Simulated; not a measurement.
Turn this script for the DFT code, driven from Python into the input file that the command-line program reads.

The script, `scf_li3sb.py`:
```python
"""SCF run for Li3Sb with displaced atoms."""

from pathlib import Path
import json

import dft as az
from ase import Atoms
from ase.data import atomic_numbers
import numpy as np
import spglib

atoms = Atoms(
    ["Li", "Li", "Li", "Sb"],
    scaled_positions=[
        [0.25751, 0.25569, 0.24723],
        [0.74528, 0.75385, 0.74752],
        [0.48706, 0.50991, 0.51233],
        [0.005, 0.01314, 0.98015],
    ],
    cell=[
        [0.0, 3.2865, 3.2865],
        [3.2865, 0.0, 3.2865],
        [3.2865, 3.2865, 0.0],
    ],
    pbc=True,
)
system = az.Crystal.from_ase(atoms)

# settings of the run
setup = (
    system.calculation()
    .functional("PBE")
    .basis(550)
    .occupations("fixed")
    .kpoints(3, 3, 3)
    .compute(density_of_states={"method": "smearing", "broadening_width": 0.15, "nscf_kmesh_spacing": 0.24}, band_table=True, density=True, electron_localization_function=True, output_files={"volumetric_format": "npy"})
)
out = setup.run(threads=1, backend="cpu")
data = out.report

for key in ("converged", "n_iterations", "n_electrons", "n_kpoints", "n_pw", "n_symmetry_ops", "free_energy_ev", "fermi_energy_ev"):
    print(f"{key:18s} {data[key]}")

dos = out.density_of_states()
energy = np.asarray(dos.energies_ev) - dos.fermi_ev
top = min(levels[-1] for levels in data["eigenvalues_ev"]) - dos.fermi_ev  # the computed bands end here
for spin, channel in enumerate(dos.channels):
    g = np.asarray(channel.g_bin_mean_per_ev)
    print(f"channel {spin}: g(E_F) = {np.interp(0.0, energy, g):.3f} states/eV, highest peak {g.max():.2f} at {energy[g.argmax()]:.2f} eV")
grid = np.arange(-10, min(4, top), 0.25)
columns = [grid] + [np.interp(grid, energy, ch.g_bin_mean_per_ev) for ch in dos.channels]
np.savetxt("dos_li3sb.dat", np.column_stack(columns), fmt="%.3f", header="E-EF (eV), states/eV by channel")

# ELF is 0.5 in a uniform gas and nears 1 where pairs localise
folder = Path(out.write_results("elf"))
elf = np.load(folder / "elf.npy")
peak = np.unravel_index(elf.argmax(), elf.shape)
print(f"largest ELF {elf.max():.3f} at grid fractions", np.round(np.array(peak) / elf.shape, 3))
for level in (0.2, 0.5, 0.7, 0.8, 0.9):
    print(f"share of the cell with ELF over {level}: {np.mean(elf > level):.3f}")

keep = ["free_energy_ev", "energy_sigma0_ev", "fermi_energy_ev", "n_iterations", "converged", "magnetization_mub", "n_kpoints"]
with open("li3sb.json", "w") as handle:
    json.dump({key: data[key] for key in keep}, handle, indent=1)

spg_cell = (out.lattice.cell_ang, [s.position_frac for s in out.lattice.sites], [atomic_numbers[s.symbol] for s in out.lattice.sites])
# space group as spglib finds it
found = spglib.get_symmetry_dataset(spg_cell, symprec=1e-3)
print(found.international, found.number, "point group", found.pointgroup)
for site, letter, group in zip(out.lattice.sites, found.wyckoffs, found.site_symmetry_symbols):
    print(f"  {site.symbol:2s} Wyckoff {letter}  site symmetry {group}")
```

```console
$ python scf_li3sb.py
converged          True
n_iterations       6
n_electrons        24.0
n_kpoints          14
n_pw               2085
n_symmetry_ops     1
free_energy_ev     -7100.862649406594
fermi_energy_ev    5.540363805356206
channel 0: g(E_F) = 0.259 states/eV, highest peak 37.56 at -27.81 eV
largest ELF 0.999 at grid fractions [0.5 0.5 0.5]
share of the cell with ELF over 0.2: 0.646
share of the cell with ELF over 0.5: 0.327
share of the cell with ELF over 0.7: 0.059
share of the cell with ELF over 0.8: 0.016
share of the cell with ELF over 0.9: 0.012
P1 1 point group 1
  Li Wyckoff a  site symmetry 1
  Li Wyckoff a  site symmetry 1
  Li Wyckoff a  site symmetry 1
  Sb Wyckoff a  site symmetry 1
```

`input.yaml`:
```yaml
crystal:
  lattice:
    - [0.0, 3.2865, 3.2865]
    - [3.2865, 0.0, 3.2865]
    - [3.2865, 3.2865, 0.0]
  atoms:
    - { symbol: Li, position: [0.25751, 0.25569, 0.24723] }
    - { symbol: Li, position: [0.74528, 0.75385, 0.74752] }
    - { symbol: Li, position: [0.48706, 0.50991, 0.51233] }
    - { symbol: Sb, position: [0.005, 0.01314, 0.98015] }
basis:
  ecutwfc: 550.0
kpoints:
  mp_grid: { grid: [3, 3, 3] }
hamiltonian:
  xc: pbe
scf:
  occupations: { method: fixed }
output:
  write_density: true
  volumetric_format: npy
  elf: true
  dos:
    method: { smearing: { sigma: 0.15 } }
    nscf_kmesh: { kspacing: 0.24 }
  eigenvalues: true
```

The program run on that file:
```console
$ dft run input.yaml --threads 1 --pin off --max-ram 3072MiB --backend cpu --events-out ev --progress --plain --runs-dir out
Engine: dft, x86_64-unknown-linux-gnu
Pseudopotentials: kind: paw
Pseudopotential: Li, paw, valence charge 3, recommended cutoff 420 eV (normal), Li.paw
Pseudopotential: Sb, paw, valence charge 15, recommended cutoff 420 eV (normal), Sb.paw
Functional definition: PBE
  parameter kappa = 0.804
  parameter beta = 0.06672455060314922
  exchange = pbe_x(kappa = kappa, mu = beta*pi^2/3)
  correlation = pbe_c(beta = beta)
Crystal: 4 atoms, lattice volume = 70.996 Å³
Basis set: ecut = 550 eV, 2085 PW (Γ)
Bands: 16, of which v1, the nominal top of the filled ones, is band 12 counted from 1 (11 counted from 0)
Symmetry: 1 space group operations
Space group: P1 (ITA 1), of the structure as read, at distance tolerance 4.1e-5 Å
k-points: 14 of 27 (time reversal used)
Non-local potential: Li, projectors of the file, l = 0: 3, l = 1: 2, l = 2: 1
Non-local potential: Sb, projectors of the file, l = 0: 2, l = 1: 2, l = 2: 2, l = 3: 2
PAW form: soft (Blöchl's): semilocal exchange-correlation on the pseudo side does not see the compensation charge
PAW one-centre angular grid: Li, 110 points (default); XC on 64 Gauss nodes
PAW one-centre angular grid: Sb, 590 points (default); XC on 64 Gauss nodes
Initial density: superposition of atomic densities (neutral atoms: chi_scale 0, normalization atom), corrected by the library's trained network
Initial wavefunctions: pseudopotential atomic-orbital guess
Functional: x = pbe(κ = 0.804, μ = 0.2195149727645171), c = pbe(β = 0.06672455060314922)
SCF iter   1: F=—  HF=-7100.863754 eV  |F-HF|=—  |Δ(HF+E_count)|=         —  Δρ=5.36e-4  dr2=1.73e-4  ethr=1.77e-3  ⟨swp⟩=5.0  Hψ=968  notcnv=0  defer=22
preconditioner: auto → none  [insulator: Δε(μ)=1.132 eV  Ē_g=7.394 eV  n_scr=14 (ndim 8)  ℏωp=12.5 eV  f_vac=0.000  ε∞_Penn≈3.8]
SCF iter   2: F=—  HF=-7100.862745 eV  |F-HF|=—  |Δ(HF+E_count)|=   1.01e-3  Δρ=5.46e-4  dr2=3.11e-4  ethr=7.21e-7  ⟨swp⟩=2.9  Hψ=553  notcnv=0  defer=28
SCF iter   3: F=—  HF=-7100.862646 eV  |F-HF|=—  |Δ(HF+E_count)|=   9.86e-5  Δρ=2.42e-4  dr2=3.56e-5  ethr=7.21e-7  ⟨swp⟩=2.0  Hψ=350  notcnv=0  defer=23
SCF iter   4: F=—  HF=-7100.862650 eV  |F-HF|=—  |Δ(HF+E_count)|=   4.49e-6  Δρ=5.22e-5  dr2=2.77e-6  ethr=1.48e-7  ⟨swp⟩=2.0  Hψ=350  notcnv=0
SCF iter   5: F=—  HF=-7100.862650 eV  |F-HF|=—  |Δ(HF+E_count)|=   5.95e-7  Δρ=2.53e-5  dr2=8.30e-7  ethr=1.15e-8  ⟨swp⟩=2.8  Hψ=352  notcnv=0
SCF iter   6: F=-7100.862649 eV  HF=-7100.862650 eV  |F-HF|=9.40e-8  |Δ(HF+E_count)|=   3.63e-7  Δρ=7.80e-6  dr2=8.42e-8  ethr=4.17e-10  ⟨swp⟩=4.1  Hψ=1010  notcnv=0
SCF 1 converged in 6 iterations: F = -7100.862649 eV  dr2 = 8.42e-8
  greatest PAW one-centre occupation: 1.000 electrons in one spin orbital (limit 2), on the Li atom at site 0 (counted from 0), in its partial waves of l = 0
NSCF: frozen V_eff on 172 k-points
SCF converged after 6 iterations
Free energy (F): -7100.862649 eV
Harris-Foulkes:  -7100.862650 eV  (|F-HF|=9.40e-8)
Internal energy: -7100.862649 eV  (E = F + TS)
E sigma→0 (E₀):  -7100.862649 eV
Fermi energy:    5.540364 eV
--- Per-component energies (eV) ---
  E_band       = -453.482106
  E_kinetic    = 274.490411
  E_local      = -2171.126853  (includes V_loc(G=0)·N_el)
  E_nonlocal   = 264.105556
  E_hartree    = 927.514196
  E_xc         = -171.390434
  E_vxc        = -138.925938  (∫ρ·V_xc dr)
  E_paw        = -4640.806916  (= ΣΔE_a)
  E_vpaw       = -537.038009  (= ΣTr[D̂ρ^β])
  E_aug_tail   = -0.000268  (compensation charges beyond the density's cutoff)
  E_ewald      = -1583.648341
  E_smearing   = -0.000000  (= −TS)
  E_closure    = -0.000000  (closes the sum)
  Σ components = -7100.862649   (vs F -7100.862649, Δ=0.00e0)
--- Band table (eV; the first three rows and the last of 14) ---
  k-point 0: bands = ["-41.5904", "-40.6588", "-40.6505", "-22.2774", "-22.2768", "-22.2757", "-22.2653", "-22.2652", "-3.7383", "5.4707", "5.5049", "5.5404", "7.7072", "8.4417", "8.4430", "8.4621"]
  k-point 1: bands = ["-41.5901", "-40.6568", "-40.6526", "-22.2764", "-22.2757", "-22.2747", "-22.2652", "-22.2651", "-3.2663", "2.3747", "4.9380", "5.0155", "7.8326", "8.0004", "8.1027", "10.9081"]
  k-point 2: bands = ["-41.5901", "-40.6568", "-40.6526", "-22.2763", "-22.2757", "-22.2747", "-22.2652", "-22.2651", "-3.2665", "2.3699", "4.9363", "5.0154", "7.8110", "8.0262", "8.1343", "10.8593"]
  k-point 13: bands = ["-41.5899", "-40.6552", "-40.6544", "-22.2760", "-22.2748", "-22.2739", "-22.2654", "-22.2648", "-2.8634", "2.3700", "2.6605", "4.0234", "7.2177", "10.0251", "10.6347", "10.9676"]
```

Caveats:
- Absolute energies stand on the zero of these potentials, so only differences at equal settings mean something. A total without «per atom» is that of the cell as typed.
- Along an axis with an odd division the mesh misses the point at one half; a gap read on a finite mesh is an upper bound on this functional's gap.
- Semilocal gaps usually lie well under measured ones.
- The Fermi level of a run with fixed occupations marks the highest occupied state on its mesh, not mid-gap.
- Energy and stress may still move on a finer k-point mesh.
- Only differences from the Fermi energy are physical; the zero of the scale is a convention.
- The crystal has a gap of about 1.14 eV on the mesh; any density of states at or just above the Fermi level is the tail of the broadening.
- The fields are valence quantities on the plane-wave grid; their values near the nuclei depend on the potentials.
- The cell is a database structure, distorted on purpose.
- The computed bands are complete only to about 2.9 eV above the Fermi level; beyond that the density of states is undercounted.
- Hardware and time: 9.3 s on 1 thread of Intel(R) Xeon(R) Platinum 8488C (Sapphire Rapids), with other jobs on the host, peak memory 0.5 GiB.

(A comment or docstring line of the script was reworded after the run, the code is as it ran; lines on the test bed's own set-up are left out of the output.)
